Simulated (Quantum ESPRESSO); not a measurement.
# TaAu in Quantum ESPRESSO: work function with PBE

Aim: the work function of TaAu with PBE.

Program: Quantum ESPRESSO 7.5. These are calculated values, not measurements. Logs are shortened: lines on timing, memory, paths and dates and some standing lists are left out, and cuts for length are marked.

## (1) The structure

The cell holds a slab with vacuum, 6 atoms: a = 2.914 Å, b = 2.914 Å, c = 25.247 Å, α = 90.00°, β = 90.00°, γ = 90.00°.

## (2) Work function, PBE

The input, pw.in:

```
&CONTROL
  calculation = 'scf'
  prefix = 'pwscf'
  outdir = './tmp'
  pseudo_dir = './pseudo'
  tprnfor = .true.
  disk_io = 'low'
  tefield = .true.
  dipfield = .true.
/
&SYSTEM
  ibrav = 0
  celldm(1) = 8
  nat = 6
  ntyp = 2
  ecutwfc = 76
  nbnd = 62
  occupations = 'smearing'
  smearing = 'fd'
  degauss = 0.00367493
  edir = 3
  emaxpos = 0.9802
  eopreg = 0.0396
  eamp = 0
/
&ELECTRONS
  conv_thr = 6d-09
  electron_maxstep = 150
  mixing_beta = 0.3
  mixing_mode = 'local-TF'
/
ATOMIC_SPECIES
Ta   180.9479 Ta.upf
Au   196.9666 Au.upf
CELL_PARAMETERS alat
  0.6882483976937   0.0000000000000   0.0000000000000
  0.0000000000000   0.6882483976937   0.0000000000000
  0.0000000000000   0.0000000000000   5.9636546793367
ATOMIC_POSITIONS crystal
Ta     0.5000000000    0.5000000000    0.2970692196
Au     0.0000000000    0.0000000000    0.3782415318
Ta     0.5000000000    0.5000000000    0.4594138439
Au     0.0000000000    0.0000000000    0.5405861561
Ta     0.5000000000    0.5000000000    0.6217584682
Au     0.0000000000    0.0000000000    0.7029307804
K_POINTS automatic
9 9 1 0 0 0
```

The input, pp_density.in:

```
&INPUTPP
  prefix = 'pwscf'
  outdir = './tmp'
  filplot = 'density.dat'
  plot_num = 0
/
&PLOT
  nfile = 1
  filepp(1) = 'density.dat'
  iflag = 3
  output_format = 6
  fileout = 'density.cube'
/
```

The input, pp_potential.in:

```
&INPUTPP
  prefix = 'pwscf'
  outdir = './tmp'
  filplot = 'potential.dat'
  plot_num = 11
/
&PLOT
  nfile = 1
  filepp(1) = 'potential.dat'
  iflag = 3
  output_format = 6
  fileout = 'potential.cube'
/
```

The input, pp_elf.in:

```
&INPUTPP
  prefix = 'pwscf'
  outdir = './tmp'
  filplot = 'elf.dat'
  plot_num = 8
/
&PLOT
  nfile = 1
  filepp(1) = 'elf.dat'
  iflag = 3
  output_format = 6
  fileout = 'elf.cube'
/
```

Potentials or basis: PseudoDojo 0.4.1 SR PBE standard.

Command:

```
> OMP_NUM_THREADS=1 pw.x -in pw.in > pw.out
> OMP_NUM_THREADS=1 pp.x -in pp_density.in > pp_density.out
> OMP_NUM_THREADS=1 pp.x -in pp_potential.in > pp_potential.out
> OMP_NUM_THREADS=1 pp.x -in pp_elf.in > pp_elf.out
```

pw.out:

```text
This program is part of the open-source Quantum ESPRESSO suite
     for quantum simulation of materials; please cite
         "P. Giannozzi et al., J. Phys.:Condens. Matter 21 395502 (2009);
         "P. Giannozzi et al., J. Phys.:Condens. Matter 29 465901 (2017);
         "P. Giannozzi et al., J. Chem. Phys. 152 154105 (2020);
     in publications or presentations arising from this work. More details at

     Presently no symmetry can be used with electric field

     G-vector sticks info
     --------------------
     sticks:   dense  smooth     PW     G-vecs:    dense   smooth      PW
     Sum         741     741    221               129589   129589   20611

     Using Slab Decomposition

     bravais-lattice index     =            0
     lattice parameter (alat)  =       8.0000  a.u.
     unit-cell volume          =    1446.3482 (a.u.)^3
     number of atoms/cell      =            6
     number of atomic types    =            2
     number of electrons       =        96.00
     number of Kohn-Sham states=           62
     kinetic-energy cutoff     =      76.0000  Ry
     charge density cutoff     =     304.0000  Ry
     scf convergence threshold =      6.0E-09
     mixing beta               =       0.3000
     number of iterations used =            8  local-TF  mixing
     Exchange-correlation= PBE
                           (   1   4   3   4   0   0   0)

     celldm(1)=   8.000000  celldm(2)=   0.000000  celldm(3)=   0.000000
     celldm(4)=   0.000000  celldm(5)=   0.000000  celldm(6)=   0.000000

     crystal axes: (cart. coord. in units of alat)
               a(1) = (   0.688248   0.000000   0.000000 )
               a(2) = (   0.000000   0.688248   0.000000 )
               a(3) = (   0.000000   0.000000   5.963655 )

     reciprocal axes: (cart. coord. in units 2 pi/alat)
               b(1) = (  1.452964  0.000000  0.000000 )
               b(2) = (  0.000000  1.452964  0.000000 )
               b(3) = (  0.000000  0.000000  0.167682 )

     PseudoPot. # 1 for Ta read from file:
     Ta.upf
     Pseudo is Norm-conserving + core correction, Zval = 13.0
     Generated using ONCVPSP code by D. R. Hamann
     Using radial grid of 1450 points,  8 beta functions with:
                l(1) =   0
                l(2) =   0
                l(3) =   1
                l(4) =   1
                l(5) =   2
                l(6) =   2
                l(7) =   3
                l(8) =   3

     PseudoPot. # 2 for Au read from file:
     Au.upf
     Pseudo is Norm-conserving + core correction, Zval = 19.0
     Generated using ONCVPSP code by D. R. Hamann
     Using radial grid of 1356 points,  7 beta functions with:
                l(1) =   0
                l(2) =   0
                l(3) =   1
                l(4) =   1
                l(5) =   2
                l(6) =   2
                l(7) =   3

     atomic species   valence    mass     pseudopotential
     Ta               13.00   180.94790     Ta( 1.00)
     Au               19.00   196.96660     Au( 1.00)

     No symmetry found

   Cartesian axes

     site n.     atom                  positions (alat units)
         1        Ta     tau(   1) = (   0.3441242   0.3441242   1.7716182  )
         2        Au     tau(   2) = (   0.0000000   0.0000000   2.2557019  )
         3        Ta     tau(   3) = (   0.3441242   0.3441242   2.7397855  )
         4        Au     tau(   4) = (   0.0000000   0.0000000   3.2238692  )
         5        Ta     tau(   5) = (   0.3441242   0.3441242   3.7079528  )
         6        Au     tau(   6) = (   0.0000000   0.0000000   4.1920364  )

     number of k points=    41  Fermi-Dirac smearing, width (Ry)=  0.0037
                       cart. coord. in units 2pi/alat
        k(    1) = (   0.0000000   0.0000000   0.0000000), wk =   0.0246914
        k(    2) = (   0.0000000   0.1614404   0.0000000), wk =   0.0493827
        k(    3) = (   0.0000000   0.3228808   0.0000000), wk =   0.0493827
        k(    4) = (   0.0000000   0.4843213   0.0000000), wk =   0.0493827
        k(    5) = (   0.0000000   0.6457617   0.0000000), wk =   0.0493827
        k(    6) = (   0.1614404   0.0000000   0.0000000), wk =   0.0493827
[... 33 lines left out ...]
        k(   40) = (   0.6457617  -0.3228808   0.0000000), wk =   0.0493827
        k(   41) = (   0.6457617  -0.1614404   0.0000000), wk =   0.0493827

     Dense  grid:   129589 G-vectors     FFT dimensions: (  32,  32, 270)

     Initial potential from superposition of free atoms

     starting charge      95.9969, renormalised to      96.0000

     negative rho (up, down):  8.545E-06 0.000E+00

     Adding external electric field

     Computed dipole along edir(3) :
        Dipole               -0.0058 Ry au,         -0.0147 Debye
        Dipole field         -0.0001 Ry au,

        Potential amp.        0.0046 Ry
        Total length         45.8200 bohr

     Starting wfcs are   60 randomized atomic wfcs +    2 random wfcs

     Self-consistent Calculation

     iteration #  1     ecut=    76.00 Ry     beta= 0.30
     Davidson diagonalization with overlap
     ethr =  1.00E-02,  avg # of iterations =  4.1

     negative rho (up, down):  1.565E-05 0.000E+00

     Adding external electric field

     Computed dipole along edir(3) :
        Dipole                0.0036 Ry au,          0.0091 Debye
        Dipole field          0.0000 Ry au,

        Potential amp.       -0.0028 Ry
        Total length         45.8200 bohr

     total energy              =   -1279.73677421 Ry
     estimated scf accuracy    <       3.89527121 Ry

     iteration #  2     ecut=    76.00 Ry     beta= 0.30
     Davidson diagonalization with overlap
     ethr =  4.06E-03,  avg # of iterations =  1.0

     Adding external electric field

     Computed dipole along edir(3) :
        Dipole                0.0079 Ry au,          0.0202 Debye
        Dipole field          0.0001 Ry au,

        Potential amp.       -0.0063 Ry
        Total length         45.8200 bohr

     total energy              =   -1279.64541506 Ry
     estimated scf accuracy    <       1.07950976 Ry

     iteration #  3     ecut=    76.00 Ry     beta= 0.30
     Davidson diagonalization with overlap
     ethr =  1.12E-03,  avg # of iterations =  1.0
[... 259 lines left out ...]
     Computed dipole along edir(3) :
        Dipole                0.0420 Ry au,          0.1068 Debye
        Dipole field          0.0004 Ry au,

        Potential amp.       -0.0335 Ry
        Total length         45.8200 bohr

     total energy              =   -1279.67574696 Ry
     estimated scf accuracy    <       0.00000009 Ry

     iteration # 20     ecut=    76.00 Ry     beta= 0.30
     Davidson diagonalization with overlap
     ethr =  9.13E-11,  avg # of iterations =  1.0

     Adding external electric field

     Computed dipole along edir(3) :
        Dipole                0.0423 Ry au,          0.1076 Debye
        Dipole field          0.0004 Ry au,

        Potential amp.       -0.0337 Ry
        Total length         45.8200 bohr

     End of self-consistent calculation

          k = 0.0000 0.0000 0.0000 ( 16253 PWs)   bands (ev):

   -99.0039 -98.9831 -98.2793 -60.7681 -60.7134 -60.7113 -50.3632 -50.3534
   -50.2559 -50.2559 -50.2315 -50.2315 -49.6372 -49.5557 -49.5557 -27.4147
   -27.3899 -27.3560 -26.8074 -26.8074 -26.7403 -26.7403 -26.7070 -26.7070
    -1.9091  -1.0759   0.0542   0.7229   0.8320   0.9723   1.1972   1.5405
     1.6621   2.9930   2.9930   3.1485   3.1485   3.4990   3.9415   3.9415
     3.9948   4.0264   4.7488   5.0193   5.3375   5.5951   5.8352   6.4676
     7.3821   8.0029   8.5183   8.8892   9.6672   9.6672  10.3082  10.3082
    10.9293  10.9293  11.9893  12.0075  12.1121  12.2610

          k = 0.0000 0.1614 0.0000 ( 16211 PWs)   bands (ev):

   -99.0035 -98.9827 -98.2789 -60.7635 -60.7088 -60.7068 -50.3622 -50.3524
   -50.2679 -50.2549 -50.2435 -50.2305 -49.6362 -49.5676 -49.5548 -27.4053
   -27.3811 -27.3480 -26.8892 -26.8221 -26.8005 -26.7871 -26.7334 -26.7004
    -1.6126  -0.8159   0.2747   0.8584   1.0278   1.1075   1.3768   1.6331
     1.8414   2.8040   2.9824   3.0301   3.1488   3.5507   3.7432   3.8322
     3.8426   3.9742   4.6038   5.1047   5.6712   5.8671   6.0137   6.5650
     7.4992   8.0325   8.1805   8.4485   9.7183   9.8466  10.3554  10.6570
    10.8728  11.6160  11.6244  11.7206  11.8495  12.3007

          k = 0.0000 0.3229 0.0000 ( 16195 PWs)   bands (ev):

   -99.0025 -98.9817 -98.2779 -60.7519 -60.6972 -60.6953 -50.3596 -50.3499
   -50.2981 -50.2738 -50.2526 -50.2282 -49.6336 -49.5978 -49.5524 -27.3816
   -27.3588 -27.3274 -27.0920 -27.0248 -26.9856 -26.7829 -26.7159 -26.6834
    -0.8135  -0.2019   0.6569   1.0883   1.4601   1.5495   1.6671   1.8873
     2.4272   2.4919   2.9339   3.1186   3.1409   3.2476   3.4333   3.4993
     3.9931   4.1277   4.2677   5.2304   6.0580   6.3394   6.4964   6.9428
     7.3495   7.7574   8.0415   8.7350   9.9711  10.1986  10.3251  10.6625
    10.8029  11.0650  11.1692  11.4195  12.5888  13.1644
[... 399 lines left out ...]
   -98.9992 -98.9785 -98.2746 -60.7141 -60.6595 -60.6581 -50.3511 -50.3509
   -50.3413 -50.3265 -50.2898 -50.2654 -49.6505 -49.6253 -49.5897 -27.4226
   -27.3552 -27.3105 -27.3088 -27.2872 -27.2602 -27.0232 -26.9560 -26.9195
     1.0608   1.2236   1.4033   1.6239   1.7303   1.7915   2.0544   2.2087
     2.2652   2.4357   2.5127   2.6250   2.8576   3.2518   3.5374   4.8794
     5.0196   5.6634   6.0281   6.3989   6.5958   6.7107   7.0839   7.5771
     7.8514   8.0179   8.1323   8.8678   9.4817  10.1176  10.3651  10.4881
    11.3171  12.0241  12.3885  12.9483  13.6258  13.7981

          k = 0.6458-0.1614 0.0000 ( 16184 PWs)   bands (ev):

   -99.0002 -98.9795 -98.2756 -60.7255 -60.6709 -60.6693 -50.3538 -50.3536
   -50.3440 -50.3293 -50.2599 -50.2355 -49.6532 -49.6279 -49.5599 -27.4476
   -27.3802 -27.3344 -27.3294 -27.3081 -27.2802 -26.8283 -26.7612 -26.7283
     0.7595   0.7733   1.0665   1.2271   1.8607   1.9671   2.1494   2.3643
     2.3894   2.5126   2.8676   2.9016   3.1991   3.2837   3.8496   4.0220
     4.7469   5.7280   5.9246   6.0044   6.2288   6.5632   6.8447   7.0035
     7.0244   7.4797   7.5428   9.2839   9.3035   9.8170  10.4296  10.4997
    10.6992  10.8668  11.4516  12.3577  13.6333  14.1401

     the Fermi energy is     7.6258 ev

!    total energy              =   -1279.67574697 Ry
     estimated scf accuracy    <          1.9E-09 Ry
     smearing contrib. (-TS)   =      -0.00352334 Ry
     internal energy E=F+TS    =   -1279.67222363 Ry

     The total energy is F=E-TS. E is the sum of the following terms:
     one-electron contribution =   -8472.36912670 Ry
     hartree contribution      =    4242.48715341 Ry
     xc contribution           =    -244.77357094 Ry
     ewald contribution        =    3194.98330505 Ry
     electric field correction =       0.00001556 Ry

     convergence has been achieved in  20 iterations

     Forces acting on atoms (cartesian axes, Ry/au):

     atom    1 type  1   force =    -0.00000000    0.00000001   -0.00434560
     atom    2 type  2   force =    -0.00000000   -0.00000000   -0.00087616
     atom    3 type  1   force =     0.00000000   -0.00000001   -0.00170228
     atom    4 type  2   force =     0.00000000    0.00000000   -0.00088012
     atom    5 type  1   force =     0.00000000    0.00000000    0.02780383
     atom    6 type  2   force =     0.00000000   -0.00000000   -0.01999967

     Total force =     0.034588     Total SCF correction =     0.000357

=------------------------------------------------------------------------------=
   JOB DONE.
=------------------------------------------------------------------------------=
```

Run time: 17 min. Hardware: 1 thread of Arm Neoverse V2, shared host; peak memory 0.85 GiB.

What came out:

```yaml
Free_energy: -17410.8755 eV
Largest_force: 0.715 eV/Å
Band_gap_on_the_k_mesh: none (metal or under the smearing width)
Dipole_across_the_slab: 0.11 D
Work_function_of_the_upper_face: 4.44 eV
Work_function_of_the_lower_face: 4.92 eV
```

Forces on the atoms (eV/Å):
```
Ta   0.000  0.000 -0.112
Au   0.000  0.000 -0.023
Ta   0.000  0.000 -0.044
Au   0.000  0.000 -0.023
Ta   0.000  0.000  0.715
Au   0.000  0.000 -0.514
```
